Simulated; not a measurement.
Crystal: ScAl.

```
Sc Al
1.0
     3.37035    0.00000    0.00000
     0.00000    3.37035    0.00000
     0.00000    0.00000    3.37035
Sc Al
1 1
Direct
  0.50000 0.50000 0.50000
  0.00000 0.00000 0.00000
```

The cell comes from a database or a generator and needn't be the stable form of this composition.

- Program: an electronic-structure code
- Task: relaxation of cell and atoms
- Functional: revPBE
- Potentials or basis: built-in PAW
- Cutoff: 420 eV (not typed: the program's choice for these potentials)
- k mesh: 8 × 8 × 8
- Occupations: fermi-dirac, width 0.05 eV
- Spin: no spin polarisation

At the start: volume 19.14 Å³/atom.

Question: How do energy, volume and symmetry change on relaxing?

Answer: It ends after 5 steps and the volume is 19.69 Å³/atom (+2.8 %); space group Pm-3m (No. 221, to 0.05 Å).

Step by step:
```tsv
step	energy change (eV)	largest force (eV/Å)	volume (Å³)
1	0.0000	0.0000	38.28
2	-0.0035	0.0000	40.13
3	-0.0069	0.0000	39.41
4	-0.0069	0.0000	39.37
5	-0.0073	0.0000	39.37
```

Final structure:
```
Sc Al
1.0
     3.40201    0.00000    0.00000
     0.00000    3.40201    0.00000
     0.00000    0.00000    3.40201
Sc Al
1 1
Direct
  0.50000 0.50000 0.50000
  0.00000 0.00000 0.00000
```

Caveat: the plane-wave basis is chosen anew once the cell has moved, so the energies of steps on either side of that aren't comparable; the PAW data sets come from PBE, with cores solved anew for the run's functional, which leaves a small shift of forces and pressure.

Timing: the revPBE cell relaxation behind this (2 atoms in its input) needed 3.2 s (wall time) on 2 threads of Arm Neoverse V1, with a peak memory of 0.3 GiB. Command: `dft run input.yaml --threads 2 --pin off --max-ram 5632MiB --backend cpu --events-out ev --progress --plain --runs-dir out`. The host was shared with other jobs. The program was a development build.
